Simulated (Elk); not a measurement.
Files that Elk wrote for PrSn₃, in atomic units. Theory: DFT, PBE, all-electron APW+lo, Dirac cores, scalar-relativistic bands in Elk 11.2.3 with local patches.

```xyz
4
Lattice="4.7250 0.0000 0.0000 0.0000 4.7250 0.0000 0.0000 0.0000 4.7250" Properties=species:S:1:pos:R:3 pbc="T T T"
Pr    0.0000    0.0000    0.0000
Sn    0.0000    2.3625    2.3625
Sn    2.3625    0.0000    2.3625
Sn    2.3625    2.3625    0.0000
```

The geometry is COD entry 1539066, unchecked; take it as a test cell.

Settings: a Γ-centred 6×6×6 k mesh, Fermi–Dirac smearing of 0.0816 eV, R·Kmax = 8 on the mean sphere radius, lmax = 10, spin-polarised from start moments Pr1 up, ending with a cell moment of 2.23 μB; no run of a second program bears this one out, and levels, gaps and moments can depend on Elk's basis and start.

Where the f shell is localised, expect the real compound to differ from this run without U.

LSJ.OUT

```
Expectation values are computed only over the muffin-tin
Species : 1 (Pr)
 atom : 1
  L :   0.6488859010E-17 -0.7016176342E-17 -0.4298946317E-15
  S :    0.000000000       0.000000000       1.068158722    
  J :   0.6488859010E-17 -0.7016176342E-17   1.068158722    
Species : 2 (Sn)
 atom : 1
  L :   0.8903116389E-19 -0.1891436598E-18  0.6652644413E-15
  S :    0.000000000       0.000000000     -0.2179411005E-02
  J :   0.8903116389E-19 -0.1891436598E-18 -0.2179411005E-02
 atom : 2
  L :   0.1891436598E-18 -0.8903116389E-19 -0.2220565693E-15
  S :    0.000000000       0.000000000     -0.2179411005E-02
  J :   0.1891436598E-18 -0.8903116389E-19 -0.2179411005E-02
 atom : 3
  L :  -0.1891577227E-18  0.5509028863E-15 -0.2224156054E-15
  S :    0.000000000       0.000000000     -0.2179411005E-02
  J :  -0.1891577227E-18  0.5509028863E-15 -0.2179411005E-02
```

LINENGY.OUT

```
Species : 1 (Pr), atom : 1
 APW functions :
  l = 0, energy derivative = 0 :   0.1500000000    
  l = 1, energy derivative = 0 :   0.1500000000    
  l = 2, energy derivative = 0 :   0.1500000000    
  l = 3, energy derivative = 0 :   0.1500000000    
  l = 4, energy derivative = 0 :   0.1500000000    
  l = 5, energy derivative = 0 :   0.1500000000    
  l = 6, energy derivative = 0 :   0.1500000000    
  l = 7, energy derivative = 0 :   0.1500000000    
  l = 8, energy derivative = 0 :   0.1500000000    
  l = 9, energy derivative = 0 :   0.1500000000    
  l = 10, energy derivative = 0 :   0.1500000000    
 local-orbital functions :
  l.o. = 1, l = 0, energy derivative = 0 :   0.1500000000    
  l.o. = 1, l = 0, energy derivative = 1 :   0.1500000000    
  l.o. = 2, l = 1, energy derivative = 0 :   0.1500000000    
  l.o. = 2, l = 1, energy derivative = 1 :   0.1500000000    
  l.o. = 3, l = 2, energy derivative = 0 :   0.1500000000    
  l.o. = 3, l = 2, energy derivative = 1 :   0.1500000000    
  l.o. = 4, l = 3, energy derivative = 0 :   0.1500000000    
  l.o. = 4, l = 3, energy derivative = 1 :   0.1500000000    
  l.o. = 5, l = 0, energy derivative = 0 :   0.1500000000    
  l.o. = 5, l = 0, energy derivative = 0 :   -1.002445900    
  l.o. = 6, l = 1, energy derivative = 0 :   0.1500000000    
  l.o. = 6, l = 1, energy derivative = 0 :  -0.3216770855    
  l.o. = 7, l = 3, energy derivative = 0 :   0.1500000000    
  l.o. = 7, l = 3, energy derivative = 1 :   0.1500000000    
  l.o. = 7, l = 3, energy derivative = 2 :   0.1500000000    
Species : 2 (Sn), atom : 1
 APW functions :
  l = 0, energy derivative = 0 :   0.1500000000    
  l = 1, energy derivative = 0 :   0.1500000000    
  l = 2, energy derivative = 0 :   0.1500000000    
  l = 3, energy derivative = 0 :   0.1500000000    
  l = 4, energy derivative = 0 :   0.1500000000    
  l = 5, energy derivative = 0 :   0.1500000000    
  l = 6, energy derivative = 0 :   0.1500000000    
  l = 7, energy derivative = 0 :   0.1500000000    
  l = 8, energy derivative = 0 :   0.1500000000    
  l = 9, energy derivative = 0 :   0.1500000000    
  l = 10, energy derivative = 0 :   0.1500000000    
 local-orbital functions :
  l.o. = 1, l = 0, energy derivative = 0 :   0.1500000000    
  l.o. = 1, l = 0, energy derivative = 1 :   0.1500000000    
  l.o. = 2, l = 1, energy derivative = 0 :   0.1500000000    
  l.o. = 2, l = 1, energy derivative = 1 :   0.1500000000    
  l.o. = 3, l = 2, energy derivative = 0 :   0.1500000000    
  l.o. = 3, l = 2, energy derivative = 1 :   0.1500000000    
  l.o. = 4, l = 1, energy derivative = 0 :   0.1500000000    
  l.o. = 4, l = 1, energy derivative = 0 :   -2.829936347    
  l.o. = 5, l = 2, energy derivative = 0 :   0.1500000000    
  l.o. = 5, l = 2, energy derivative = 0 :  -0.4842378305    
Species : 2 (Sn), atom : 2
 APW functions :
  l = 0, energy derivative = 0 :   0.1500000000    
  l = 1, energy derivative = 0 :   0.1500000000    
  l = 2, energy derivative = 0 :   0.1500000000    
  l = 3, energy derivative = 0 :   0.1500000000    
  l = 4, energy derivative = 0 :   0.1500000000    
  l = 5, energy derivative = 0 :   0.1500000000    
  l = 6, energy derivative = 0 :   0.1500000000    
  l = 7, energy derivative = 0 :   0.1500000000    
  l = 8, energy derivative = 0 :   0.1500000000    
  l = 9, energy derivative = 0 :   0.1500000000    
  l = 10, energy derivative = 0 :   0.1500000000    
 local-orbital functions :
  l.o. = 1, l = 0, energy derivative = 0 :   0.1500000000    
  l.o. = 1, l = 0, energy derivative = 1 :   0.1500000000    
  l.o. = 2, l = 1, energy derivative = 0 :   0.1500000000    
  l.o. = 2, l = 1, energy derivative = 1 :   0.1500000000    
  l.o. = 3, l = 2, energy derivative = 0 :   0.1500000000    
  l.o. = 3, l = 2, energy derivative = 1 :   0.1500000000    
  l.o. = 4, l = 1, energy derivative = 0 :   0.1500000000    
  l.o. = 4, l = 1, energy derivative = 0 :   -2.829936347    
  l.o. = 5, l = 2, energy derivative = 0 :   0.1500000000    
  l.o. = 5, l = 2, energy derivative = 0 :  -0.4842378305    
Species : 2 (Sn), atom : 3
 APW functions :
  l = 0, energy derivative = 0 :   0.1500000000    
  l = 1, energy derivative = 0 :   0.1500000000    
  l = 2, energy derivative = 0 :   0.1500000000    
  l = 3, energy derivative = 0 :   0.1500000000    
  l = 4, energy derivative = 0 :   0.1500000000    
  l = 5, energy derivative = 0 :   0.1500000000    
  l = 6, energy derivative = 0 :   0.1500000000    
  l = 7, energy derivative = 0 :   0.1500000000    
  l = 8, energy derivative = 0 :   0.1500000000    
  l = 9, energy derivative = 0 :   0.1500000000    
  l = 10, energy derivative = 0 :   0.1500000000    
 local-orbital functions :
  l.o. = 1, l = 0, energy derivative = 0 :   0.1500000000    
  l.o. = 1, l = 0, energy derivative = 1 :   0.1500000000    
  l.o. = 2, l = 1, energy derivative = 0 :   0.1500000000    
  l.o. = 2, l = 1, energy derivative = 1 :   0.1500000000    
  l.o. = 3, l = 2, energy derivative = 0 :   0.1500000000    
  l.o. = 3, l = 2, energy derivative = 1 :   0.1500000000    
  l.o. = 4, l = 1, energy derivative = 0 :   0.1500000000    
  l.o. = 4, l = 1, energy derivative = 0 :   -2.829936347    
  l.o. = 5, l = 2, energy derivative = 0 :   0.1500000000    
  l.o. = 5, l = 2, energy derivative = 0 :  -0.4842378305
```

EVALCORE.OUT

```
Species :    1 (Pr), atom :    1
 n =  1, l =  0, k =  1 :   -1535.040675    
 n =  2, l =  0, k =  1 :   -246.5636222    
 n =  2, l =  1, k =  1 :   -232.9932864    
 n =  2, l =  1, k =  2 :   -215.2718315    
 n =  3, l =  0, k =  1 :   -52.95689262    
 n =  3, l =  1, k =  1 :   -47.18897294    
 n =  3, l =  1, k =  2 :   -43.67839930    
 n =  3, l =  2, k =  2 :   -33.61992706    
 n =  3, l =  2, k =  3 :   -32.86354699    
 n =  4, l =  0, k =  1 :   -10.26275472    
 n =  4, l =  1, k =  1 :   -8.102497411    
 n =  4, l =  1, k =  2 :   -7.343474824    
 n =  4, l =  2, k =  2 :   -3.795391168    
 n =  4, l =  2, k =  3 :   -3.661568410    
Species :    2 (Sn), atom :    1
 n =  1, l =  0, k =  1 :   -1065.115460    
 n =  2, l =  0, k =  1 :   -160.3610842    
 n =  2, l =  1, k =  1 :   -149.7574774    
 n =  2, l =  1, k =  2 :   -141.2811610    
 n =  3, l =  0, k =  1 :   -30.57554017    
 n =  3, l =  1, k =  1 :   -26.26899186    
 n =  3, l =  1, k =  2 :   -24.72103675    
 n =  3, l =  2, k =  2 :   -17.11260347    
 n =  3, l =  2, k =  3 :   -16.79306427    
 n =  4, l =  0, k =  1 :   -4.455262705    
Species :    2 (Sn), atom :    2
 n =  1, l =  0, k =  1 :   -1065.115460    
 n =  2, l =  0, k =  1 :   -160.3610842    
 n =  2, l =  1, k =  1 :   -149.7574774    
 n =  2, l =  1, k =  2 :   -141.2811610    
 n =  3, l =  0, k =  1 :   -30.57554017    
 n =  3, l =  1, k =  1 :   -26.26899186    
 n =  3, l =  1, k =  2 :   -24.72103675    
 n =  3, l =  2, k =  2 :   -17.11260347    
 n =  3, l =  2, k =  3 :   -16.79306427    
 n =  4, l =  0, k =  1 :   -4.455262705    
Species :    2 (Sn), atom :    3
 n =  1, l =  0, k =  1 :   -1065.115460    
 n =  2, l =  0, k =  1 :   -160.3610842    
 n =  2, l =  1, k =  1 :   -149.7574774    
 n =  2, l =  1, k =  2 :   -141.2811610    
 n =  3, l =  0, k =  1 :   -30.57554017    
 n =  3, l =  1, k =  1 :   -26.26899186    
 n =  3, l =  1, k =  2 :   -24.72103675    
 n =  3, l =  2, k =  2 :   -17.11260347    
 n =  3, l =  2, k =  3 :   -16.79306427    
 n =  4, l =  0, k =  1 :   -4.455262705
```

Question: The reference level, the Fermi level, lies at 0.29877 Ha. How far below it, in eV, is the 4p3/2 level of the first atom?

Answer: 207.96 eV.

The Elk run behind this (4 atoms in its input) needed 26 min of wall time on one thread (processor not recorded).
